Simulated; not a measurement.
# CaCd: the change of pressure and energy less free atoms with volume scale

Periodic Kohn-Sham DFT of a crystal at fixed atoms, scaled to volume_scale times the given cell; pressure positive in compression, energy less spherical unpolarised free atoms, largest_vzz the field gradient of largest size among the nuclei. The results are calculated, by an electronic-structure code.

The cell before it is scaled or strained (space group Pm-3m, No. 221):
```
CELL_PARAMETERS angstrom
3.80930 0.00000 0.00000
0.00000 3.80930 0.00000
0.00000 0.00000 3.80930
ATOMIC_POSITIONS crystal
Ca 0.00000 0.00000 0.00000
Cd 0.50000 0.50000 0.50000
```

Settings of every row: method all-electron LAPW; functional PBEsol; relativity scalar; k mesh 10x10x10; filling fermi-dirac; smearing width 0.05 eV; basis error target 0.5 meV/atom; nucleus gaussian.

Atom start moment: 0 on all atoms.

Limits: the cell comes from a prototype or a list of computed structures and needn't be the stable phase.

```
row  volume scale  V (Å³/atom)  pressure (GPa)  energy less free atoms (eV/atom)
  1          0.96       26.532           0.368                           -2.0154
  2          0.98       27.085               ?                                 ?
  3             1       27.637          -1.038                           -2.0129
  4          1.02       28.191          -1.625                           -2.0082
  5          1.04       28.743          -2.149                           -2.0017
```

Question: what pressure and energy less free atoms should row 2 give?

Worked fit of pressure. Take u = (V_r/V)^(2/3) − 1 with V_r = 27.914 Å³ an atom, which is twice the finite (Eulerian) strain; such expansions in the strain, on which the Birch-Murnaghan equation of state is built, carry the rest volume and the bulk modulus. The shown rows have u = 0.03443, 0.00667, -0.00656, -0.01932. Least squares give pressure = −1.3406 + 44.612 × u + 145.4 × u² GPa; a straight line predicts inner rows, each left out in turn, worse (root mean square 0.065 against 0.004 GPa). The rows lie off it by 0.000, -0.001, 0.002, -0.001. The pressure vanishes at u = 0.0276, or V = 26.8 Å³ an atom, and there the bulk modulus at fixed shape and fractions is B = −V dP/dV = (2/3)(1 + u) dP/du = 36.1 GPa. The withheld row has u = 0.0203, so the fit gives −1.3406 + 44.612 × (0.0203) + 145.4 × (0.0203)² = -0.375 GPa.

The calculation gave -0.376 GPa. The fit lies 0.001 GPa (0.04 % of the column's range) above it, one unit of the last digit.

Worked fit of energy less free atoms. Take u = (V_r/V)^(2/3) − 1 with V_r = 27.914 Å³ an atom, which is twice the finite (Eulerian) strain; such expansions in the strain, on which the Birch-Murnaghan equation of state is built, carry the rest volume and the bulk modulus. The shown rows have u = 0.03443, 0.00667, -0.00656, -0.01932. Least squares give energy less free atoms = −2.01081 − 0.3506 × u + 6.309 × u² eV/atom; a straight line predicts inner rows, each left out in turn, worse (root mean square 0.0028 against 8.4e-05 eV/atom). All shown rows lie on it to the printed digit. Its lowest point lies at u = 0.0278, or V = 26.79 Å³ an atom, and the curvature there gives the bulk modulus at fixed shape and fractions, B = (4/9)(1 + u)² E″(u)/V = 35.4 GPa. The withheld row has u = 0.0203, so the fit gives −2.01081 − 0.3506 × (0.0203) + 6.309 × (0.0203)² = -2.0153 eV/atom.

The calculation gave -2.0153 eV/atom. The fit meets it to the printed digit.

Time and hardware: 5 timed runs behind this (inputs of 2 atoms) took 9.6 to 15 s of wall time each (median 9.6 s), on one thread (processor not recorded). The program was a development build.
